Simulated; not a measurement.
A calculation with the program of ScAs (ASE script, structure from a POSCAR):

The input run.py:

```python
import json

import ase.io
import numpy as np

import dft as az

atoms = ase.io.read("POSCAR", format="vasp")

calculation = (
    az.Crystal.from_ase(atoms)
    .calculation()
    .kpoints(8, 8, 8)
    .functional("pbe", dispersion="d3bj")
    .pseudopotentials(kind="paw")
    .hubbard(projectors="ortho-atomic")
    .hubbard("Sc", "d", u_eff=3.5)
    .scf(extra_bands=6)
    .occupations(method="methfessel_paxton", width=0.1)
    .density()
    .potential()
    .output_files(volumetric_format="npy")
    .electron_localization_function()
    .density_of_states(energy_step=0.05, projected=False, nscf_kmesh=(12, 12, 12))
    .forces()
    .stress()
    .band_table(publish=True)
)
outcome = calculation.run(threads=2, events_out="events.jsonl")

report = outcome.report
for line in open("events.jsonl"):
    event = json.loads(line)
    if event["event"] == "scf_iter":
        d = event["data"]
        print(f"SCF {d['iter']:3d}  HF = {d['harris_foulkes_ev']:.6f} eV  dr2 = {d['dr2_ev']:.2e} eV")
    elif event["event"] in ("relax_step", "md_step"):
        d = event["data"]
        print(f"{event['event']} {d['step']:3d}  E = {d['lagrangian_ev']:.6f} eV")
np.set_printoptions(precision=5, suppress=True, linewidth=110)
print("converged:", report["converged"], "after", report["n_iterations"], "iterations")
print(f"free energy {report['free_energy_ev']:.6f} eV, Fermi level {report['fermi_energy_ev']:.4f} eV")
for key in ("band_edges_ev", "magnetization_mub", "site_moments_mub", "site_moments_nc_mub", "forces_ev_ang",
                "stress_gpa", "kpoints_frac", "eigenvalues_ev"):
    if report.get(key) is not None:
        print(key, np.array(report[key]), sep="\n")
```

The input POSCAR:

```
ScAs
1.0
    0.0000000000      2.7320000000      2.7320000000
    2.7320000000      0.0000000000      2.7320000000
    2.7320000000      2.7320000000      0.0000000000
As Sc
1 1
Direct
    0.5000000000      0.5000000000      0.5000000000
    0.0000000000      0.0000000000      0.0000000000
```

Potentials or basis: built-in PAW.

The run is started by

```bash
$ python run.py
```

Question: Write the same calculation in another form: native input, structure typed inline.

Answer: As run:

Contents of input.yaml:

```yaml
crystal:
  lattice:
    - [0.0, 2.732, 2.732]
    - [2.732, 0.0, 2.732]
    - [2.732, 2.732, 0.0]
  atoms:
    - { symbol: As, position: [0.5, 0.5, 0.5] }
    - { symbol: Sc, position: [0.0, 0.0, 0.0] }
hamiltonian:
  xc: pbe
  pseudopotentials: { kind: paw }
  dispersion: d3bj
  hubbard:
    sites: [{ species: Sc, l: d, u_eff: 3.5 }]
    projectors: ortho-atomic
kpoints:
  mp_grid: { grid: [8, 8, 8] }
scf:
  occupations: { method: methfessel_paxton, width: 0.1 }
  n_extra_bands: 6
output:
  forces: true
  stress: true
  eigenvalues: true
  dos: { projected: false, de: 0.05, nscf_kmesh: { grid: [12, 12, 12] } }
  write_density: true
  write_potential: true
  elf: true
  volumetric_format: npy
```

Potentials or basis: built-in PAW.

The run is started by

```sh
$ dft run input.yaml --threads 2 --pin off --max-ram 5120MiB --backend cpu --events-out ev --progress --plain --runs-dir out
```

Both were run:

|  | ASE script, structure from a POSCAR | native input, structure typed inline |
| --- | --- | --- |
| Pressure | 2.7 GPa | 2.7 GPa |
| Band gap on the k mesh | none (metal or under the smearing width) | none (metal or under the smearing width) |
| Density of states at the Fermi level | 0.07 states/eV per cell | 0.07 states/eV per cell |

Keys that steer only the numerical path or the files written may differ.

Caveat: U without spin polarisation on a metal has little footing; pairwise dispersion overbinds metals, which lowers pressure and volume; the U is typed as a test and isn't derived for this compound.

Timing: of two timed runs behind this (inputs of 2 atoms), the shorter took 1.6 s of wall time and the longer 2.1 s, on 2 threads of Arm Neoverse V2. The hosts were shared, and the program was a development build.
